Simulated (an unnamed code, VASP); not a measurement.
MgSb: VASP beside the unnamed code

File INCAR:

```
SYSTEM = MgSb
PREC = Accurate
ENCUT = 520
EDIFF = 1E-6
ISMEAR = 0
SIGMA = 0.1
LREAL = .False.
LASPH = .True.
NELM = 80
ALGO = Normal
ISIF = 2
LWAVE = .False.
LCHARG = .False.
NBANDS = 10
```

File KPOINTS:

```
Automatic mesh
0
Gamma
  6 6 4
  0 0 0
```

POSCAR

```
MgSb
1.0
    3.6963710873      0.0000000000      0.0000000000
   -1.8481855437      3.2011512635      0.0000000000
    0.0000000000      0.0000000000      4.3380520000
Mg Sb
1 1
Direct
    0.0000000000      0.0000000000      0.0000000000
    0.6666666700      0.3333333300      0.5000000000
```

Input for the unnamed code:

```yaml
crystal:
  lattice:
    - [3.6963710873, 0.0, 0.0]
    - [-1.8481855437, 3.2011512635, 0.0]
    - [0.0, 0.0, 4.338052]
  atoms:
    - { symbol: Mg, position: [0.0, 0.0, 0.0] }
    - { symbol: Sb, position: [0.66666667, 0.33333333, 0.5] }
basis:
  ecutwfc: 420
kpoints:
  mp_grid: { grid: [6, 6, 4] }
hamiltonian:
  xc: lda
scf:
  occupations: { method: gaussian, width: 0.1 }
output:
  forces: true
  stress: true
  eigenvalues: true
```

The cell comes from a database or a generator and needn't be the stable form of this composition.

Alike in both runs: task single point; functional LDA; k mesh 6 × 6 × 4; occupations gaussian, width 0.1 eV; no spin polarisation.

|  | VASP | unnamed code |
| --- | --- | --- |
| version | VASP 6.6.1 | unnamed code |
| potentials or method | VASP PAW LDA potentials, release 64 (Mg, Sb) | scalar-relativistic, plane waves, PAW |
| plane-wave cutoff (eV) | 520 | 420 |
| valence electrons in the cell | 7 | 25 |

```tsv
	VASP	unnamed code	unnamed code less VASP
gap on the k mesh at the Fermi level (eV)	none	none	-
pressure (GPa)	-3.1	-3.0	+0.13
largest component of the traceless stress (GPa)	0.41	0.50	+0.092
```

A gap of «none» marks a metal or a gap that the smearing closes. The two sets of potentials don't hold the same shells in valence.

Caveats: the k mesh is coarse (spacing up to 0.36 Å⁻¹), so the values aren't converged. Spin-orbit coupling is left out, which matters for the levels of Sb.
